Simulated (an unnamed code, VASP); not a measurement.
**GaSe: VASP beside the unnamed code**

Contents of INCAR:

```
PREC     = Accurate       # precision mode
ENCUT    = 500            # plane-wave cutoff, eV
EDIFF    = 1E-6           # SCF threshold, eV
ISMEAR   = 0              # smearing method
SIGMA    = 0.1            # smearing width, eV
LREAL    = False          # projectors in reciprocal space
LASPH    = True           # aspherical terms in the spheres
NELM     = 80             # most SCF steps
ALGO     = Normal         # electronic algorithm
ISIF     = 2              # what is computed and relaxed
LWAVE    = False          # write WAVECAR
LCHARG   = False          # write CHGCAR
GGA      = PS             # functional
```

Contents of KPOINTS:

```
Automatic mesh
0
Gamma
  8 8 8
```

Contents of POSCAR:

```
GaSe
1.0
    1.8870902652      1.0895120726      8.7046986292
   -1.8870902652      1.0895120726      8.7046986292
    0.0000000000     -2.1790241452      8.7046986292
Se Ga
2 2
Direct
    0.5759746700      0.5759746700      0.5759746700
    0.7576723700      0.7576723700      0.7576723700
    0.9535395200      0.9535395200      0.9535395200
    0.0468134400      0.0468134400      0.0468134400
```

Contents of input.yaml:

```yaml
crystal:
  lattice:
    - [1.8870902652, 1.0895120726, 8.7046986292]
    - [-1.8870902652, 1.0895120726, 8.7046986292]
    - [0.0, -2.1790241452, 8.7046986292]
  atoms:
    - { symbol: Se, position: [0.57597467, 0.57597467, 0.57597467] }
    - { symbol: Se, position: [0.75767237, 0.75767237, 0.75767237] }
    - { symbol: Ga, position: [0.95353952, 0.95353952, 0.95353952] }
    - { symbol: Ga, position: [0.04681344, 0.04681344, 0.04681344] }
hamiltonian:
  xc: pbesol
  pseudopotentials: { kind: paw }
kpoints:
  mp_grid: { grid: [8, 8, 8] }
scf:
  occupations: { method: gaussian, width: 0.1 }
output:
  forces: true
  stress: true
  eigenvalues: true
```

Measurements of this composition are mostly on another form, of space group No. 187.

Alike in both runs: task single point; functional PBEsol; k mesh 8 × 8 × 8; occupations gaussian, width 0.1 eV; no spin polarisation.

```csv
,VASP,unnamed code
version,VASP 6.6.1,unnamed code
potentials or method,"VASP PAW PBE potentials, release 64 (Se, Ga)",unnamed-code PAW
plane-wave cutoff (eV),500,420
valence electrons in the cell,18,58
```

|  | VASP | unnamed code | unnamed code less VASP |
| --- | --- | --- | --- |
| gap on the k mesh at the Fermi level (eV) | 1.27 | 1.26 | -0.017 |
| least direct gap on the mesh (eV) | 1.27 | 1.26 | -0.017 |
| pressure (GPa) | 0.0 | -0.5 | -0.57 |
| largest component of the traceless stress (GPa) | 0.37 | 0.43 | +0.067 |
| rms of the force components (eV/Å) | 0.083 | 0.027 | -0.0556 |

Atom by atom the forces differ by 0.056 eV/Å (rms over components). With one functional, cell and mesh, what is left measures potentials, basis and numerics. The two sets of potentials don't hold the same shells in valence.

Caveats: the PAW data sets were made with another functional, which shifts forces and pressure a little (VASP); the PAW data sets come from PBE, with cores solved anew for the run's functional, which leaves a small shift of forces and pressure (unnamed code). A k mesh can miss the band edges. Expect the measured gap to be larger: semilocal functionals such as PBEsol lack the derivative discontinuity.

Cost of the runs:

- unnamed code: 6.8 s of wall time on 2 threads of an AMD EPYC 7R13 (Zen 3), started by `dft run input.yaml --threads 2 --pin off --max-ram 5632MiB --backend cpu --events-out ev --progress --plain --runs-dir out`.

Each time is that of a single run on a shared host, so it is rough. A run may also have computed things that aren't shown. The unnamed code was a development build. These times show the scale of the cost.
